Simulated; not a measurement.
Input and command of a plane-wave DFT calculation:

```yaml
crystal:
  lattice:
    - [3.8055859341, 0.0, 0.0]
    - [-1.902792967, 3.2957340952, 0.0]
    - [0.0, 0.0, 6.084922]
  atoms:
    - { symbol: Li, position: [0.33333333, 0.66666667, 0.359162] }
    - { symbol: Li, position: [0.66666667, 0.33333333, 0.640838] }
    - { symbol: Fe, position: [0.0, 0.0, 0.0], spin: 4.0 }
    - { symbol: S, position: [0.33333333, 0.66666667, 0.775927] }
    - { symbol: S, position: [0.66666667, 0.33333333, 0.224073] }
basis:
  ecutwfc: 420
kpoints:
  mp_grid: { grid: [6, 6, 4] }
hamiltonian:
  xc: pbe
scf:
  occupations: { method: gaussian, width: 0.1 }
output:
  forces: true
  stress: true
  eigenvalues: true
  populations: true
magnetization:
  spin_polarized: true
```

```bash
dft run input.yaml --threads 1 --pin off --max-ram 2560MiB --backend cpu --events-out ev --progress --plain --runs-dir out
```

Processor: Arm Neoverse V1, 1 thread, on a host shared with other jobs.

**Question.** How long does it run, and how much memory does it take?

**Answer.** About 9.6 s on 1 thread of Arm Neoverse V1 (shared host), peak memory 0.39 GiB. It solves 24 bands at 24 k points (the mesh reduced by the symmetry that the task leaves, which can be less than the crystal's) with about 1461 plane waves, in 13 SCF iterations.
